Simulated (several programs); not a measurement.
**What each method gives for BeTe (P6_3mc)**

BeTe (P6_3mc) from a database of computed structures, relaxed with r2SCAN in the unnamed code, was computed with several methods. The symmetry is P6_3mc (No. 186, hexagonal); a = 3.987 Å, c = 6.581 Å in the conventional setting, 22.65 Å³ an atom. Be is surrounded by 4 Te at 2.45–2.46 Å; Te is surrounded by 4 Be at 2.45–2.46 Å. (Simulation; spin polarisation is off.)

```xyz
4
Lattice="3.9866 0.0000 0.0000 -1.9933 3.4525 0.0000 0.0000 0.0000 6.5814" Properties=species:S:1:pos:R:3 pbc="T T T"
Be    1.9933    1.1508    3.2955
Be    0.0000    2.3017    0.0049
Te    1.9933    1.1508    5.7538
Te    0.0000    2.3017    2.4632
```

Gaps and times are for a single point on this cell; volume and bulk modulus come from each method's own relaxation or energy curve at fixed shape, which is too stiff where a cell has free coordinates or axes. Times are rough, from shared hosts (Arm Neoverse V1; Arm Neoverse V2), and each method has its own mesh and cell size. A double dagger marks a value from a curve with shape and coordinates held. A star marks a curve whose lowest point is an end point. PM6 (MOPAC), PM7 (MOPAC), GFN1-xTB (tblite), GFN2-xTB (tblite) treat a cluster of cells at its zone centre, which samples few k points: where these miss a band edge, the gap comes out too large for that reason alone. Gaps from k meshes are read at a limited set of points (mesh, symmetry points, PBE's band edges), so each method's own least gap may be somewhat smaller. xTB and the PM methods were fitted mostly to molecules, and can miss a solid's gap by electronvolts. Minimal bases can be far off for gaps. Times of the plane-wave ladder aren't listed, since it ran on unlike processors and cards. GLLB-SC's gap includes the derivative discontinuity. G0W0 is at finite bands, cutoff and mesh. d marks a direct gap, i an indirect one (no mark: not told apart), a dash a value that wasn't computed or didn't pass its checks.

```csv
method,kind,gap (eV),own volume (Å³/atom),bulk modulus (GPa),atoms computed,processor time
PBEsol,semilocal,–,22.01,–,4,–
PM6 (MOPAC),semi-empirical,7.23,–,–,cluster,–
light PBE (260 eV and a coarse mesh),light plane-wave,2.23 i,–,–,4,2.3 s
PM7 (MOPAC),semi-empirical,11.57,22.01‡,168‡,cluster,–
GFN1-xTB (tblite),tight binding,4.16,21.59‡,88‡,cluster,–
PBE/SZV (CP2K),small basis,3.16 d,–,–,4,–
GFN2-xTB (tblite),tight binding,4.88,25.11*‡,55*‡,cluster,–
PBE/single zeta (GPAW),small basis,2.49 d,–,–,4,–
PBE/DZVP (CP2K),small basis,2.35 i,–,–,4,–
PBE,semilocal,2.24 i,22.71,56‡,4,–
LDA,semilocal,2.19 i,21.42,–,4,–
r2SCAN,semilocal,2.57 i,22.65,59‡,4,–
GLLB-SC (GPAW),model potential,3.43,–,–,4,–
PBE+SOC,semilocal,1.93 i,–,–,4,–
HSE06,hybrid,2.92 i,–,–,4,–
PBE0,hybrid,3.58 i,–,–,4,–
DDH-PBE0,hybrid,2.96 i,–,–,4,–
G0W0@LDA (140 eV screening cutoff),many-body,3.04,–,–,4,–
G0W0@PBE (140 eV screening cutoff),many-body,3.10,–,–,4,–
G0W0@HSE06 (140 eV screening cutoff),many-body,3.38,–,–,4,–
HSE06+SOC,hybrid,2.59 i,–,–,4,–
G0W0@r2SCAN (210 eV screening cutoff),many-body,3.34,–,–,4,–
```

Against HSE06 (2.92 eV) and with closed or daggered gaps left aside, the nearest gap at the points sampled is that of DDH-PBE0 (+0.04 eV) and the farthest that of PM7 (MOPAC) (+8.65 eV). HSE06 is only a yardstick of convenience, and nearness to it can be luck.

Volumes against r2SCAN's: PBEsol -2.8 %, PBE +0.3 %, LDA -5.4 %.

Only the rows marked +SOC include spin-orbit coupling.
